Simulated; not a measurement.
**SrLaNiO4: what a change of hamiltonian.xc, hamiltonian.hubbard, scf.initial_density.chi_scale, basis.ecutwfc does**

All numbers are calculated (PBE, no spin polarisation, no spin-orbit coupling; PAW set soft_2, 420 eV, k-mesh 2×2×2), not measured. These are the settings of the reference run.

Cell:

```
cell
1.0
     6.1213    0.0000    0.0000
     0.0000    6.1213    0.0000
     0.0000    0.0000    6.1213
La Ni O Sr
2 2 8 2
Direct
  0.1916 0.3212 0.5791
  0.7079 0.2623 0.1689
  0.4132 0.9331 0.8104
  0.1708 0.4215 0.0756
  0.4022 0.4711 0.2784
  0.9804 0.5392 0.2993
  0.2244 0.7062 0.8168
  0.9657 0.0760 0.4137
  0.3375 0.1851 0.9739
  0.9358 0.3746 0.8758
  0.4495 0.9952 0.5224
  0.6561 0.9100 0.9770
  0.2348 0.8507 0.2291
  0.8313 0.7832 0.6362
```

The reference run of this cell is solved again as a single point with these keys changed:

| key | reference run | changed run |
| --- | --- | --- |
| hamiltonian.xc | pbe | r2scan |
| hamiltonian.hubbard | not typed | {sites: [{species: La, l: f, u_eff: 1.0}], double_counting: fll} |
| scf.initial_density.chi_scale | not typed | 0.1 |
| basis.ecutwfc | 420 | not typed |

Problem. Does this change matter?

Solution. 

```
            quantity  reference run  changed run
      pressure (GPa)            0.2         -2.1
largest force (eV/Å)           0.58         0.77
gap on the mesh (eV)           0.00         0.01
```

The Hamiltonian isn't the same, so energies aren't compared. It took 26 iterations.

Caveats: a single point, atoms not relaxed again; a change of U can also leave the f or d shell in another state.

Cost: 4 timed runs behind this (inputs of 7 to 14 atoms) needed 8 s to 2.6 min of wall time each, on 8 threads of Intel Xeon Platinum 8488C (Sapphire Rapids). Among them: PBE single point (14 atoms), 18 s; PBE cell relaxation (2 runs, 7 to 14 atoms), 17 s to 2.6 min each. Launch command: `dft run input.yaml --threads 8 --pin off --max-ram 14336MiB --backend cpu --events-out ev --progress --plain --runs-dir out`. Each time covers all that its run computed. The hosts were shared with other jobs. The program was a development build.
